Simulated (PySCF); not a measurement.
# C₆H₆O: electronic excitations at several levels of theory

How much do the electronic excitations of C₆H₆O (`Oc1ccccc1`) depend on the level of theory, and what does each level cost?

Computed with PySCF 2.14.0, with density-fitted response routines of our own, on a single molecule in the gas phase. Atoms are numbered from 0 throughout.

**What is known from experiment.**

Phenol, $\mathrm{C_6H_5OH}$, is a planar molecule in which a hydroxyl group is bound to a benzene ring, its oxygen lone pair partly conjugated with the ring, and its infrared bands divide into O–H, C–O, C–H and ring motions.

The O–H stretch of the monomer lies at $3657\ \mathrm{cm^{-1}}$ in a supersonic jet, a value quoted from earlier work [2]. It is found at $3655\ \mathrm{cm^{-1}}$ both in solid neon at 4 K [2] and in the vapour at 298 K and 100 mTorr, by transmission FTIR [1]. For the isolated cold molecule the jet value is the better reference, since it is free of the matrix shift and of most thermal broadening. A harmonic calculation should lie above it by some 4 to 5 %, because the O–H stretch is strongly anharmonic.

The same vapour spectrum gives the C–O stretch at $1261\ \mathrm{cm^{-1}}$ and ring stretching and torsional modes at 1471, 1502 and $1610\ \mathrm{cm^{-1}}$ [1]. The highest of four aromatic C–H stretching bands is at $3091\ \mathrm{cm^{-1}}$ [1].

A band at $1344\ \mathrm{cm^{-1}}$ is assigned to the O–H bend, and bands at 1130 and $1182\ \mathrm{cm^{-1}}$ to in-plane C–H deformation [1]. These labels are less secure than the others: O–H bending mixes with ring and C–H motion, and the usual assignment puts its larger share in the band near $1180\ \mathrm{cm^{-1}}$. The $1130\ \mathrm{cm^{-1}}$ position is also unusual, as the nearest C–H deformation is normally placed somewhat higher. Computed modes in this region are better matched by their displacements and intensities than by name.

Sources

[1] "Heterogeneous Reactions of Phenol on Different Components of Mineral Dust Aerosol: Formation of Oxidized Organic and Nitro-Phenolic Compounds" (2024, doi:10.1021/acsestair.3c00042)
[2] "Self-Association and Microhydration of Phenol: Identification of Large-Amplitude Hydrogen Bond Librational Modes" (2024, doi:10.3390/molecules29133012)

The runs below aren't set against these values.

**1. Starting geometry**

13 atoms, charge 0, multiplicity 1; geometry from: GFN2-xTB.

Bonds of the start (Å): O0–C1 1.36, C1–C2 1.39, C2–C3 1.38, C3–C4 1.39, C4–C5 1.38, C5–C6 1.38, C6–C1 1.39, O0–H7 0.96, C2–H8 1.08, C3–H9 1.08, C4–H10 1.08, C5–H11 1.08, C6–H12 1.08.

**2. Relaxing the molecule at PBE0-D3(BJ)/def2-SVP**

Job settings and geometry (Å):

```
{"job": {"xc": "PBE0", "basis": "def2-SVP", "d3": "d3bj", "grid": 2, "kind": "geom"}, "charge": 0, "multiplicity": 1}
O      2.235900    -0.312540    -0.281230
C      0.901220    -0.110450    -0.105780
C      0.025480    -1.116290    -0.502800
C     -1.335250    -0.945190    -0.341740
C     -1.836040     0.221760     0.213040
C     -0.964820     1.220690     0.609540
C      0.400140     1.059100     0.452490
H      2.726070     0.456480     0.033540
H      0.431890    -2.017980    -0.932600
H     -2.010240    -1.729330    -0.651510
H     -2.900410     0.351110     0.336280
H     -1.345610     2.132720     1.045250
H      1.082420     1.840220     0.763260
```

The log of the run:

```text
step   0  E = -306.90351117  max force = 0.015990
step   1  E = -306.90446084  max force = 0.006572
step   2  E = -306.90421519  max force = 0.007412
step   3  E = -306.90470177  max force = 0.001286
step   4  E = -306.90469869  max force = 0.001202
step   5  E = -306.90471729  max force = 0.000354
step   6  E = -306.90471789  max force = 0.000078
optimisation converged
```

It took 46 s on 4 threads of Arm Neoverse V1, shared host.

The steps of the relaxation: (the energy doesn't fall at every step)

```csv
step,energy from step 0 (eV),largest force component (eV/Å)
0,0.0000,0.8222
1,-0.0258,0.3379
2,-0.0192,0.3811
3,-0.0324,0.0661
4,-0.0323,0.0618
5,-0.0328,0.0182
6,-0.0328,0.0040
```

Close pairs (by a distance rule), those that changed most:

```csv
bond,before (Å),after (Å),change (Å)
C2–H8,1.078,1.092,+0.013
C3–H9,1.080,1.093,+0.013
C5–H11,1.080,1.093,+0.013
C4–H10,1.079,1.092,+0.013
C6–H12,1.083,1.095,+0.012
O0–C1,1.361,1.350,-0.011
C3–C4,1.386,1.396,+0.010
C5–C6,1.383,1.394,+0.010
```

The end geometry stands in the next job.

```csv
at the end point,value
point group (found at 0.08 Å tolerance),Cs
"rotational constants (GHz, main isotopes)","5.664, 2.629, 1.795"
dipole moment (D),1.36
```

**3. TDDFT and polarisability: CAM-B3LYP/def2-SVPD**

Job settings and geometry (Å):

```
{"job": {"kind": "uv", "xc": "CAM-B3LYP", "basis": "def2-SVPD", "nstates": 12, "ntriplets": 4}, "charge": 0, "multiplicity": 1}
O      2.236375    -0.319999    -0.282685
C      0.914452    -0.110310    -0.106077
C      0.033518    -1.121134    -0.505980
C     -1.336741    -0.948972    -0.343360
C     -1.848619     0.223491     0.215732
C     -0.968121     1.227383     0.612613
C      0.407222     1.066259     0.454634
H      2.723455     0.448486     0.032555
H      0.447221    -2.032594    -0.941683
H     -2.016050    -1.744769    -0.659093
H     -2.925584     0.352248     0.340582
H     -1.351023     2.151726     1.052209
H      1.094645     1.858482     0.768292
```

With the program's defaults for keys left out, this is: TDDFT CAM-B3LYP/def2-SVPD, vertical, gas phase, core orbitals frozen in the response.

The log of the run:

```text
coarse grid: 11328 points
cycle   1  E = -306.9723671349  dE =  1.357e+00  |g| = 5.596e-01  |ddm| = 1.239e+01
cycle   2  E = -306.9677015905  dE =  4.666e-03  |g| = 6.305e-01  |ddm| = 2.632e+00
cycle   3  E = -307.0386038713  dE = -7.090e-02  |g| = 7.115e-02  |ddm| = 1.152e+00
cycle   4  E = -307.0394870547  dE = -8.832e-04  |g| = 3.102e-02  |ddm| = 2.971e-01
cycle   5  E = -307.0397173090  dE = -2.303e-04  |g| = 5.934e-03  |ddm| = 1.538e-01
cycle   6  E = -307.0397244511  dE = -7.142e-06  |g| = 2.447e-03  |ddm| = 2.378e-02
final grid: 110688 points
cycle   7  E = -307.1060970410  dE = -2.782e-05  |g| = 3.903e-03  |ddm| = 1.347e-01
cycle   8  E = -307.1060948813  dE =  2.160e-06  |g| = 4.895e-03  |ddm| = 2.253e-02
cycle   9  E = -307.1061011702  dE = -6.289e-06  |g| = 4.131e-04  |ddm| = 1.196e-02
cycle  10  E = -307.1061012080  dE = -3.775e-08  |g| = 1.473e-04  |ddm| = 1.951e-03
cycle  11  E = -307.1061012134  dE = -5.441e-09  |g| = 2.817e-05  |ddm| = 6.693e-04
cycle  12  E = -307.1061012136  dE = -1.844e-10  |g| = 1.273e-05  |ddm| = 1.204e-04
converged SCF energy = -307.1061012136

Static polarisability (au): isotropic 72.543, principal 44.356 82.298 90.974

Singlet excitations
state   eV       nm        f      main configurations
  1   5.1820    239.3   0.03239   H->L 0.79, H-1->L+1 0.20
  2   5.9903    207.0   0.03699   H->L+1 0.70, H-1->L 0.29
  3   6.0402    205.3   0.00001   H->L+2 0.94
  4   6.7775    182.9   0.00327   H->L+3 0.96
  5   6.9844    177.5   0.62181   H-1->L 0.68, H->L+1 0.27
  6   7.0245    176.5   0.44991   H-1->L+1 0.76, H->L 0.19
  7   7.1513    173.4   0.00178   H-1->L+2 0.64, H->L+4 0.15, H-1->L+3 0.13
  8   7.3374    169.0   0.00221   H->L+4 0.75, H-1->L+2 0.15
  9   7.5762    163.6   0.00557   H-1->L+3 0.73, H-1->L+2 0.12
 10   7.7008    161.0   0.02388   H->L+5 0.77
 11   7.7670    159.6   0.00852   H->L+6 0.44, H->L+7 0.39
 12   7.9370    156.2   0.00757   H-2->L 0.96

Triplet excitations (Tamm-Dancoff, eV): 4.0252 4.2945 4.7203 5.5173
```

It took 35 s on 4 threads of Arm Neoverse V1, shared host.

Frontier orbitals and where they lie:

```csv
orbital,eV,atoms
HOMO−3,-11.29,"O0 24 %, C4 18 %, C5 15 %"
HOMO−2,-11.12,"C1 13 %, C5 12 %, C3 12 %"
HOMO−1,-8.63,"C6 21 %, C3 21 %, C2 20 %"
HOMO,-7.79,"C4 21 %, O0 18 %, C1 17 %"
LUMO,0.73,"C3 19 %, C5 18 %, C6 18 %"
LUMO+1,1.16,"C1 22 %, C4 20 %, C5 12 %"
LUMO+2,1.17,"O0 37 %, H7 24 %, H12 13 %"
```

With each of the 12 states as a Gaussian band of 0.4 eV half-width at 1/e, the curve within the window shown has maxima at 239 nm (ε 1,300), 178 nm (ε 43,000) L/(mol cm). Beyond the last state computed it falls off for lack of states. The curve at chosen wavelengths:

```csv
nm,ε (L/mol/cm)
151,440
156,1396
161,3460
165,8808
170,24397
175,40912
180,41174
185,26619
189,14399
194,5371
199,2261
204,1672
209,1558
213,1387
218,1131
223,1009
228,1080
233,1239
237,1328
242,1308
247,1138
252,881
257,614
261,429
266,254
271,139
```

Ground-state properties from the same run:

```csv
property,computed
dipole moment (D),1.32
polarisability (Å³),10.75
HOMO–LUMO gap (eV),8.52
−ε(HOMO) (eV),7.79
```

**4. TDDFT and polarisability: PBE0/def2-SVPD**

The job, as its differences from that of step 3:

```diff
@@ -1,2 +1,2 @@
-{"job": {"kind": "uv", "xc": "CAM-B3LYP", "basis": "def2-SVPD", "nstates": 12, "ntriplets": 4}, "charge": 0, "multiplicity": 1}
+{"job": {"kind": "uv", "xc": "PBE0", "basis": "def2-SVPD", "nstates": 12, "ntriplets": 4}, "charge": 0, "multiplicity": 1}
 O      2.236375    -0.319999    -0.282685
```

With the program's defaults for keys left out, this is: TDDFT PBE0/def2-SVPD, vertical, gas phase, core orbitals frozen in the response.

The log of the run:

```text
coarse grid: 11328 points
cycle   1  E = -306.7919406524  dE =  1.152e+00  |g| = 5.604e-01  |ddm| = 1.167e+01
cycle   2  E = -306.7535000177  dE =  3.844e-02  |g| = 7.324e-01  |ddm| = 3.207e+00
cycle   3  E = -306.8584814228  dE = -1.050e-01  |g| = 8.881e-02  |ddm| = 1.284e+00
cycle   4  E = -306.8600179271  dE = -1.537e-03  |g| = 3.337e-02  |ddm| = 3.509e-01
cycle   5  E = -306.8602863765  dE = -2.684e-04  |g| = 7.519e-03  |ddm| = 1.669e-01
cycle   6  E = -306.8602975758  dE = -1.120e-05  |g| = 3.954e-03  |ddm| = 3.235e-02
cycle   7  E = -306.8603019528  dE = -4.377e-06  |g| = 5.650e-04  |ddm| = 1.330e-02
final grid: 110688 points
cycle   8  E = -306.9104720293  dE = -2.215e-05  |g| = 8.516e-03  |ddm| = 1.753e-01
cycle   9  E = -306.9104543868  dE =  1.764e-05  |g| = 1.263e-02  |ddm| = 7.289e-02
cycle  10  E = -306.9104887535  dE = -3.437e-05  |g| = 1.203e-03  |ddm| = 4.148e-02
cycle  11  E = -306.9104890827  dE = -3.292e-07  |g| = 2.296e-04  |ddm| = 4.133e-03
cycle  12  E = -306.9104890925  dE = -9.831e-09  |g| = 1.153e-04  |ddm| = 1.440e-03
cycle  13  E = -306.9104890962  dE = -3.642e-09  |g| = 2.863e-05  |ddm| = 3.353e-04
cycle  14  E = -306.9104890964  dE = -2.156e-10  |g| = 5.413e-06  |ddm| = 1.075e-04
converged SCF energy = -306.9104890964

Static polarisability (au): isotropic 72.656, principal 44.290 82.279 91.399

Singlet excitations
state   eV       nm        f      main configurations
  1   5.1494    240.8   0.03248   H->L 0.81, H-1->L+1 0.19
  2   5.9261    209.2   0.00003   H->L+2 0.98
  3   5.9653    207.8   0.03957   H->L+1 0.70, H-1->L 0.28
  4   6.5858    188.3   0.00240   H->L+3 0.99
  5   6.9082    179.5   0.00250   H-1->L+2 0.95
  6   6.9577    178.2   0.56725   H-1->L 0.58, H->L+1 0.22, H-1->L+1 0.12
  7   6.9669    178.0   0.43096   H-1->L+1 0.64, H->L 0.14, H-1->L 0.11
  8   7.1382    173.7   0.00019   H->L+4 0.96
  9   7.3676    168.3   0.00036   H-1->L+3 0.96
 10   7.5305    164.6   0.01789   H->L+5 0.94
 11   7.6821    161.4   0.00641   H-2->L 0.98
 12   7.6906    161.2   0.00389   H->L+6 0.81, H->L+7 0.14

Triplet excitations (Tamm-Dancoff, eV): 4.0130 4.2214 4.6621 5.4651
```

Wall time 30 s (4 threads of Arm Neoverse V1, shared host).

This run: HOMO -6.58 eV, LUMO -0.34 eV; lowest singlet 5.15 eV.

**5. Ultraviolet spectrum: PBE/def2-SVPD**

The job, as its differences from that of step 4:

```diff
@@ -1,2 +1,2 @@
-{"job": {"kind": "uv", "xc": "PBE0", "basis": "def2-SVPD", "nstates": 12, "ntriplets": 4}, "charge": 0, "multiplicity": 1}
+{"job": {"kind": "uv", "xc": "PBE", "basis": "def2-SVPD", "nstates": 12, "ntriplets": 4}, "charge": 0, "multiplicity": 1}
 O      2.236375    -0.319999    -0.282685
```

Level: TDDFT PBE/def2-SVPD, vertical, gas phase, core orbitals frozen in the response.

The log of the run:

```text
coarse grid: 11328 points
cycle   1  E = -306.7064610690  dE =  9.304e-01  |g| = 7.018e-01  |ddm| = 1.377e+01
cycle   2  E = -306.4935103779  dE =  2.130e-01  |g| = 1.229e+00  |ddm| = 4.405e+00
cycle   3  E = -306.8137694831  dE = -3.203e-01  |g| = 1.774e-01  |ddm| = 2.234e+00
cycle   4  E = -306.8202287800  dE = -6.459e-03  |g| = 6.285e-02  |ddm| = 6.503e-01
cycle   5  E = -306.8210936858  dE = -8.649e-04  |g| = 2.331e-02  |ddm| = 2.819e-01
cycle   6  E = -306.8212169451  dE = -1.233e-04  |g| = 1.083e-02  |ddm| = 8.632e-02
cycle   7  E = -306.8212507549  dE = -3.381e-05  |g| = 2.615e-03  |ddm| = 4.138e-02
cycle   8  E = -306.8212525785  dE = -1.824e-06  |g| = 5.630e-04  |ddm| = 8.264e-03
final grid: 110688 points
cycle   9  E = -306.8896973819  dE = -1.511e-05  |g| = 1.509e-02  |ddm| = 2.586e-01
cycle  10  E = -306.8895342271  dE =  1.632e-04  |g| = 3.089e-02  |ddm| = 1.593e-01
cycle  11  E = -306.8897468785  dE = -2.127e-04  |g| = 4.464e-03  |ddm| = 1.023e-01
cycle  12  E = -306.8897519231  dE = -5.045e-06  |g| = 8.694e-04  |ddm| = 1.485e-02
cycle  13  E = -306.8897520759  dE = -1.527e-07  |g| = 4.197e-04  |ddm| = 3.769e-03
cycle  14  E = -306.8897521271  dE = -5.120e-08  |g| = 6.010e-05  |ddm| = 1.311e-03
cycle  15  E = -306.8897521278  dE = -6.942e-10  |g| = 3.267e-05  |ddm| = 1.867e-04
cycle  16  E = -306.8897521280  dE = -2.615e-10  |g| = 3.243e-06  |ddm| = 6.767e-05
converged SCF energy = -306.8897521280

Static polarisability (au): isotropic 74.758, principal 44.976 84.349 94.949

Singlet excitations
state   eV       nm        f      main configurations
  1   4.8142    257.5   0.02790   H->L 0.83, H-1->L+1 0.17
  2   5.3191    233.1   0.00015   H->L+2 1.00
  3   5.6918    217.8   0.05299   H->L+1 0.73, H-1->L 0.24
  4   5.9704    207.7   0.00143   H->L+3 1.00
  5   6.1302    202.3   0.00139   H-1->L+2 1.00
  6   6.5075    190.5   0.00001   H->L+4 1.00
  7   6.5564    189.1   0.24003   H-1->L+1 0.70, H-3->L 0.14, H->L 0.12
  8   6.7049    184.9   0.52282   H-1->L 0.71, H->L+1 0.22
  9   6.7967    182.4   0.00000   H-1->L+3 1.00
 10   6.9245    179.1   0.00928   H->L+5 1.00
 11   7.0068    176.9   0.00448   H-2->L 0.99
 12   7.1950    172.3   0.00044   H->L+6 0.99

Triplet excitations (Tamm-Dancoff, eV): 4.0032 4.0724 4.5536 5.2222
```

Wall time 24 s (4 threads of Arm Neoverse V1, shared host).

This run: HOMO -5.54 eV, LUMO -1.22 eV; lowest singlet 4.81 eV.

**6. TDDFT and polarisability: B3LYP/def2-SVPD**

The job, as its differences from that of step 5:

```diff
@@ -1,2 +1,2 @@
-{"job": {"kind": "uv", "xc": "PBE", "basis": "def2-SVPD", "nstates": 12, "ntriplets": 4}, "charge": 0, "multiplicity": 1}
+{"job": {"kind": "uv", "xc": "B3LYP", "basis": "def2-SVPD", "nstates": 12, "ntriplets": 4}, "charge": 0, "multiplicity": 1}
 O      2.236375    -0.319999    -0.282685
```

Method: TDDFT B3LYP/def2-SVPD, vertical, gas phase, core orbitals frozen in the response.

The log of the run:

```text
coarse grid: 11328 points
cycle   1  E = -307.1209022308  dE =  1.104e+00  |g| = 6.230e-01  |ddm| = 1.344e+01
cycle   2  E = -307.0452331408  dE =  7.567e-02  |g| = 8.928e-01  |ddm| = 3.505e+00
cycle   3  E = -307.2024279367  dE = -1.572e-01  |g| = 1.103e-01  |ddm| = 1.492e+00
cycle   4  E = -307.2048622908  dE = -2.434e-03  |g| = 3.848e-02  |ddm| = 4.470e-01
cycle   5  E = -307.2052094217  dE = -3.471e-04  |g| = 9.917e-03  |ddm| = 1.826e-01
cycle   6  E = -307.2052288718  dE = -1.945e-05  |g| = 5.169e-03  |ddm| = 3.918e-02
cycle   7  E = -307.2052364701  dE = -7.598e-06  |g| = 7.959e-04  |ddm| = 1.865e-02
final grid: 110688 points
cycle   8  E = -307.2694096358  dE = -3.457e-05  |g| = 4.543e-03  |ddm| = 2.219e-01
cycle   9  E = -307.2694057937  dE =  3.842e-06  |g| = 6.048e-03  |ddm| = 4.466e-02
cycle  10  E = -307.2694151939  dE = -9.400e-06  |g| = 8.627e-04  |ddm| = 2.881e-02
cycle  11  E = -307.2694153438  dE = -1.499e-07  |g| = 1.552e-04  |ddm| = 1.677e-03
cycle  12  E = -307.2694153486  dE = -4.803e-09  |g| = 4.568e-05  |ddm| = 9.016e-04
cycle  13  E = -307.2694153489  dE = -3.211e-10  |g| = 3.119e-05  |ddm| = 2.056e-04
converged SCF energy = -307.2694153489

Static polarisability (au): isotropic 73.443, principal 44.601 83.244 92.483

Singlet excitations
state   eV       nm        f      main configurations
  1   5.0581    245.1   0.03098   H->L 0.81, H-1->L+1 0.19
  2   5.6221    220.5   0.00004   H->L+2 0.99
  3   5.8559    211.7   0.03825   H->L+1 0.70, H-1->L 0.28
  4   6.2976    196.9   0.00240   H->L+3 0.99
  5   6.5554    189.1   0.00225   H-1->L+2 0.98
  6   6.8314    181.5   0.00006   H->L+4 0.98
  7   6.8457    181.1   0.38582   H-1->L+1 0.72, H->L 0.16
  8   6.8591    180.8   0.58112   H-1->L 0.65, H->L+1 0.26
  9   7.0630    175.5   0.00012   H-1->L+3 0.98
 10   7.2360    171.3   0.01665   H->L+5 0.98
 11   7.4365    166.7   0.00176   H->L+6 0.89, H->L+7 0.09
 12   7.5709    163.8   0.03014   H-1->L+4 0.90

Triplet excitations (Tamm-Dancoff, eV): 4.0635 4.1941 4.6440 5.4120
```

Run time: 28 s. Hardware: 4 threads of Arm Neoverse V1, shared host.

This run: HOMO -6.37 eV, LUMO -0.53 eV; lowest singlet 5.06 eV.

**7. Run by run: electronic excitations**

Excitations and ground-state properties, with basis size and wall time:

```csv
run,lowest singlet (eV),brightest (eV),f,gap (eV),α (Å³),μ (D),functions,time
CAM-B3LYP/def2-SVPD,5.18,6.98,0.622,8.52,10.75,1.32,191,35 s
PBE0/def2-SVPD,5.15,6.96,0.567,6.24,10.77,1.30,191,30 s
PBE/def2-SVPD,4.81,6.70,0.523,4.32,11.08,1.27,191,24 s
B3LYP/def2-SVPD,5.06,6.86,0.581,5.83,10.88,1.29,191,28 s
```

**8. Summary of results**

| quantity | value |
| --- | --- |
| point group | Cs |
| rotational constants (main isotopes) | 5.66, 2.63, 1.80 GHz |
| lowest singlet (CAM-B3LYP/def2-SVPD) | 5.18 eV (239 nm), f = 0.032 |
| brightest single state of those computed | state 5, 6.98 eV, f = 0.622 |
| lowest triplet | 4.03 eV |
| range of the lowest singlet | 4.81 to 5.18 eV |

**Reading.** Single values in the summary come from the first run of each kind that ended normally (CAM-B3LYP/def2-SVPD), which need not be the best level. The optimisation took 6 steps and gained 0.033 eV; among the close pairs (by a distance rule), C2–H8 changed most, from 1.078 to 1.092 Å. The first singlet state (HOMO→LUMO 0.79, HOMO−1→LUMO+1 0.20) lies at 5.18 eV and is weak; of the 12 states computed, the strongest absorption comes from state 5 at 6.98 eV. The lowest triplet lies 1.16 eV below the lowest singlet (triplets in Tamm-Dancoff, singlets in full TDDFT). The lowest singlet runs from 4.81 eV (PBE/def2-SVPD) to 5.18 eV (CAM-B3LYP/def2-SVPD), while the orbital gap spans 4.32 to 8.52 eV: the excitation energy moves far less from run to run than the orbital gap does. The lowest state need not be the same one in every run.
